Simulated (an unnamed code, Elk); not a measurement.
## Do two all-electron codes agree on TiSe2?

```
Ti Se
1.0
     3.53600    0.00000    0.00000
    -1.76800    3.06227    0.00000
     0.00000    0.00000    6.00400
Ti Se
1 2
Direct
  0.00000 0.00000 0.00000
  0.33333 0.66667 0.25520
  0.66667 0.33333 0.74480
```

Atom numbers follow the list: Ti1, Se2, Se3.

The cell is COD entry 1548816, which may be a prediction rather than a measurement; nothing was relaxed.

Levels of theory: DFT, PBE, all-electron LAPW, scalar-relativistic (unnamed code); DFT, PBE, all-electron APW+lo, Dirac cores, scalar-relativistic bands (Elk 11.2.3 with local patches).

For LAPW: a Γ-centred 12×12×6 k mesh, Fermi–Dirac smearing of 0.08 eV, basis error target 1 meV/atom, no spin polarisation. Elk uses a Γ-centred 9×9×5 k mesh, Fermi–Dirac smearing of 0.0544 eV, R·Kmax = 8 on the mean sphere radius, lmax = 10.

Levels are in eV from the Fermi level of each run, named by the unnamed code's filling and matched by band index.

```json
{"quantity": "third level below zero at L (0.500, 0.000, 0.500)", "unnamed code": "-1.193", "Elk": "-1.210", "difference": "-0.017"}
{"quantity": "highest filled level at L (0.500, 0.000, 0.500)", "unnamed code": "-0.138", "Elk": "-0.155", "difference": "-0.017"}
{"quantity": "lowest empty level at L (0.500, 0.000, 0.500)", "unnamed code": "1.368", "Elk": "1.354", "difference": "-0.014"}
{"quantity": "third empty level at L (0.500, 0.000, 0.500)", "unnamed code": "3.115", "Elk": "3.107", "difference": "-0.008"}
{"quantity": "third level below zero at H (0.333, 0.333, 0.500)", "unnamed code": "-3.106", "Elk": "-3.124", "difference": "-0.018"}
{"quantity": "highest filled level at H (0.333, 0.333, 0.500)", "unnamed code": "-2.060", "Elk": "-2.075", "difference": "-0.015"}
{"quantity": "lowest empty level at H (0.333, 0.333, 0.500)", "unnamed code": "1.130", "Elk": "1.115", "difference": "-0.015"}
{"quantity": "third empty level at H (0.333, 0.333, 0.500)", "unnamed code": "1.281", "Elk": "1.264", "difference": "-0.017"}
{"quantity": "third level below zero at M (0.500, 0.000, 0.000)", "unnamed code": "-2.685", "Elk": "-2.704", "difference": "-0.019"}
{"quantity": "highest filled level at M (0.500, 0.000, 0.000)", "unnamed code": "-1.367", "Elk": "-1.386", "difference": "-0.019"}
{"quantity": "lowest empty level at M (0.500, 0.000, 0.000)", "unnamed code": "0.114", "Elk": "0.100", "difference": "-0.014"}
{"quantity": "third empty level at M (0.500, 0.000, 0.000)", "unnamed code": "1.760", "Elk": "1.745", "difference": "-0.015"}
```

**Question.** How closely do the listed levels (all under 8 eV) agree, and where least?

**Answer.** On average within 16 meV; the largest difference is 19 meV, for the highest filled level at M (0.500, 0.000, 0.000). Mesh, smearing or basis can differ between the runs, so the differences give a measure of numerical error and don't rank the programs.

Wall-clock times with 3 atoms in the input: unnamed code, 90 s on one thread (processor not recorded). The times give a sense of scale. Some hosts were shared with other jobs. The unnamed code was a development build.
